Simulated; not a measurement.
**TiAl (P4/mmm): lattice vibrations**

```
CELL_PARAMETERS angstrom
2.81227 0.00000 0.00000
0.00000 2.81227 0.00000
0.00000 0.00000 4.06331
ATOMIC_POSITIONS crystal
Ti 0.00000 0.00000 0.00000
Al 0.50000 0.50000 0.50000
```

The conventional cell has a = 2.812 Å, b = 2.812 Å, c = 4.063 Å, α = 90.00°, β = 90.00°, γ = 90.00°. Ti (atom 1) is surrounded by 4 Ti at 2.81 Å and 8 Al at 2.84 Å. Around Al (atom 2) lie 4 Al at 2.81 Å and 8 Ti at 2.84 Å.

Unless marked otherwise, the numbers come from r²SCAN, all-electron LAPW, scalar-relativistic. k mesh 14×14×10, Fermi-Dirac smearing of 0.100 eV, basis error target 0.5 meV/atom. The cell was relaxed by PAW under this functional.

Atoms are displaced by 0.01 Å in the smallest supercells that hold the wave vectors of a 2×2×2 mesh. Negative values stand for unstable modes.

Problem. What are the phonon energies at the solved wave vectors, in THz?

Solution. 

```json
{"q": "0.000 0.000 0.000", "point": "Gamma", "modes (THz)": "8.33 (×2), 9.40"}
{"q": "0.500 0.000 0.000", "point": "X", "modes (THz)": "4.65, 6.70, 6.84, 8.30, 9.07, 9.23"}
{"q": "0.500 0.500 0.000", "point": "M", "modes (THz)": "8.61 (×2), 8.91, 9.46, 9.94 (×2)"}
{"q": "0.000 0.000 0.500", "point": "Z", "modes (THz)": "5.10, 5.65 (×2), 6.67 (×2), 8.83"}
{"q": "0.500 0.000 0.500", "point": "R", "modes (THz)": "4.90, 5.13, 6.74, 6.90, 9.81, 10.12"}
{"q": "0.500 0.500 0.500", "point": "A", "modes (THz)": "4.09, 8.37 (×2), 9.12 (×2), 9.54"}
```

Problem. Is the structure dynamically stable at these wave vectors?

Solution. Yes, no mode is unstable there; wave vectors off this mesh aren't tested.

Problem. How do the optical zone-centre modes decompose, and which are active?

Solution. Point group 4/mmm: Γ_opt = Eu + A2u.

| label | THz | activity | mostly |
| --- | --- | --- | --- |
| Eu | 8.33 | IR | Al (64 %) |
| A2u | 9.40 | IR | Al (64 %) |

In a metal the activity is that of symmetry alone; free carriers screen the infrared modes.

Problem. How well do frozen-core PAW files reproduce these all-electron values?

Solution. With a cutoff of 500 eV and displacements of 0.0025 Å, the r.m.s. difference over the modes is 0.2 cm⁻¹; the largest difference is 135.8 (PAW) against 136.5 cm⁻¹ (LAPW).

Limits of these numbers: responses of metals move with mesh and smearing; the frozen-core PAW files of the compared runs were fitted under PBE, their cores solved anew for this functional.

Timing: of two timed runs behind this (r2SCAN phonon), the shorter took 7.4 min of wall time and the longer 36 min, on 2 threads of Arm Neoverse V2. Launch command: `dft run input.yaml --threads 2 --pin off --max-ram 5120MiB --backend cpu --events-out ev --progress --plain --runs-dir out`. The hosts were shared with other jobs. The program was a development build.
